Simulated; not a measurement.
# Be5Au: a hydrostatic pressure series

One table from this session's results is given with a row withheld; the runs are named, their logs left out.

Program: an electronic-structure code. Level of theory: DFT PBEsol, scalar-relativistic, plane waves, PAW. These are calculated values, not measurements.

1 further run of the same task is left out (set aside as unsound or not needed).

### Starting point

Symmetry: F-43m, No. 216, cubic system. The conventional cell has a = 6.072 Å, b = 6.072 Å, c = 6.072 Å, α = 90.00°, β = 90.00°, γ = 90.00°. Be (site symmetry 3m) has 9 Be at 2.14 to 2.52 Å and 3 Au at 2.52 Å in its first shell of neighbours. Be (site symmetry -43m) is surrounded by 12 Be at 2.52 Å and 4 Au at 2.63 Å. Au (site symmetry -43m) is surrounded by 16 Be at 2.52 to 2.63 Å.

Structure file:

```
CELL_PARAMETERS angstrom
0.00000 3.03608 3.03608
3.03608 0.00000 3.03608
3.03608 3.03608 0.00000
ATOMIC_POSITIONS crystal
Be 0.37525 0.87425 0.37525
Be 0.37525 0.37525 0.87425
Be 0.37525 0.37525 0.37525
Be 0.87425 0.37525 0.37525
Be 0.75000 0.75000 0.75000
Au 0.00000 0.00000 0.00000
```

It is the result of an earlier relaxation at this level (volume 9.33 Å³/atom; gap on the mesh: none (metal)).

Set-up of the first run:

input.yaml

```yaml
crystal:
  lattice:
    - [0.0, 3.0556818245, 3.0556818245]
    - [3.0556818245, 0.0, 3.0556818245]
    - [3.0556818245, 3.0556818245, 0.0]
  atoms:
    - { symbol: Be, position: [0.3752511076, 0.8742466773, 0.3752511076] }
    - { symbol: Be, position: [0.3752511076, 0.3752511076, 0.8742466773] }
    - { symbol: Be, position: [0.3752511076, 0.3752511076, 0.3752511076] }
    - { symbol: Be, position: [0.8742466773, 0.3752511076, 0.3752511076] }
    - { symbol: Be, position: [0.75, 0.75, 0.75] }
    - { symbol: Au, position: [0.0, 0.0, 0.0] }
basis:
  ecutwfc: 420
kpoints:
  mp_grid: { grid: [10, 10, 10] }
hamiltonian:
  xc: pbesol
scf:
  occupations: { method: gaussian, width: 0.1 }
output:
  forces: true
  stress: true
  eigenvalues: true
relax:
  adjacent_minimum: "off"
  f_tol: 0.008
  max_steps: 50
  cell: { stress_tol: 0.08, p_target: -2.0 }
```

On the command line:

```sh
dft run input.yaml --threads 1 --pin off --max-ram 2560MiB --backend cpu --events-out ev --progress --plain --runs-dir out
```

Among the steps run: Target pressure -2 GPa; 2 GPa; Relaxing at 5 GPa; 10 GPa; 20 GPa; Relaxing at 40 GPa.

One of the session's tables, all rows but one given; the rest of the session is left out.

It belongs to the step «Volume, cell and gap against pressure». Lengths are those of the vectors of the cell that was run:

| P (GPa) | V (Å³/atom) | a (Å) | b (Å) | c (Å) | ΔH (eV/atom) |
| --- | --- | --- | --- | --- | --- |
| -2 | 9.46 | 4.314 | 4.314 | 4.314 | -0.117 |
| 0 | 9.33 | 4.294 | 4.294 | 4.294 | 0.000 |
| 2 | ? | ? | ? | ? | ? |
| 5 | 9.03 | 4.247 | 4.247 | 4.247 | 0.286 |
| 10 | 8.78 | 4.207 | 4.207 | 4.207 | 0.564 |
| 20 | 8.35 | 4.138 | 4.138 | 4.138 | 1.098 |
| 40 | 7.72 | 4.031 | 4.031 | 4.031 | 2.098 |

Q: Estimate the row for P (GPa) = 2 from the others.

Worked estimate for «V (Å³/atom)». A straight line through the neighbours (0, 9.33) and (5, 9.03) gives 9.33 + (9.03 − 9.33) × (2 − 0) / (5 − 0) = 9.21; a parabola fitted to 4 rows on both sides gives 9.20.

The run gave: V (Å³/atom): 9.21; a (Å): 4.275; b (Å): 4.275; c (Å): 4.275; ΔH (eV/atom): 0.116. In «V (Å³/atom)» the line misses by 0.00 and the parabola by -0.01.

ΔH is E + PV over the energy at zero pressure; a, b and c are the vectors of the computed cell. 

Limits of these values: Other structures may take over in this range; these runs cannot find them.

Time and hardware: 7 timed runs behind this (inputs of 6 atoms) took 11 to 27 s of wall time each (median 20 s), on one thread of Arm Neoverse V1 or Arm Neoverse V2. For example: PBEsol cell relaxation, 20 s. The hosts were shared with other jobs. The program was a development build.
